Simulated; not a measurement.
## Quadrupolar parameters in Sr3InRhO6

The cell is a Materials Project structure (computed, not necessarily an observed phase), ions relaxed with PBE at fixed cell.

Space group R-3c:H (No. 167); a = 9.7392, c = 11.5862 Å, γ = 120.00°.

| site | Wyckoff | site symmetry | x | y | z |
| --- | --- | --- | --- | --- | --- |
| Sr | 18e | .2 | 0.6667 | 0.7010 | 0.5833 |
| In | 6a | 32 | 0.0000 | 0.0000 | 0.2500 |
| Rh | 6b | -3. | 0.0000 | 0.0000 | 0.5000 |
| O | 36f | 1 | 0.4876 | 0.8408 | 0.5524 |

One atom of each set is listed; the run and its k-mesh use a cell of 22 atoms with edges of 6.82, 6.82, 6.82 Å.

All values are calculated (DFT, PBE, plane waves and PAW, scalar-relativistic, 420 eV cutoff, Γ-centred 3×3×3 k-points, Fermi–Dirac smearing 0.02 eV), not measured.

Conventions: |V_zz| ≥ |V_yy| ≥ |V_xx|, η = (V_xx − V_yy)/V_zz, C_Q = eQV_zz/h.

⁸⁷Sr: I = 9/2, Q = 305.0 mb; ¹¹⁵In: I = 9/2, Q = 772.0 mb; ¹⁷O: I = 5/2, Q = -25.58 mb. Quadrupole moments are those of Pyykkö's year-2017 table.

```tsv
site	atoms	first shell	V_zz (10²¹ V/m²)	η	C_Q (MHz)
Sr	6	8 O at 2.54–2.73 Å	4.08	0.10	30.1
In	2	6 O at 2.25 Å	-8.74	0.00	-163
Rh	2	6 O at 2.08 Å	3.94	0.00	–
O	12	1 Rh at 2.08 Å, 1 In at 2.25 Å; also 4 Sr at 2.54–2.73 Å	-6.47	0.83	4.00
```

An axis of threefold or higher order runs through In and Rh, so V_zz lies along it and η is zero.

Rh has no stable isotope with a ground-state quadrupole moment in the table, so no C_Q is given.

Without spin–orbit coupling (the program notes it for In, Rh and Sr) the gradients can shift by some per cent, and by up to a factor of two, as the program warns. With these PAW files V_zz is typically within 2 to 3 % of all-electron values, but misses above 10 % occur on Rh.

The relaxation (3 steps) took 38 s of wall time (38 s of CPU time) and 0.77 GiB at its peak, on 1 thread of Intel Xeon 6975P-C (Granite Rapids) (x86_64; 48 cores open to the job, memory cap 2.5 GiB, no GPU), a shared host with a load of 0.7 a core.
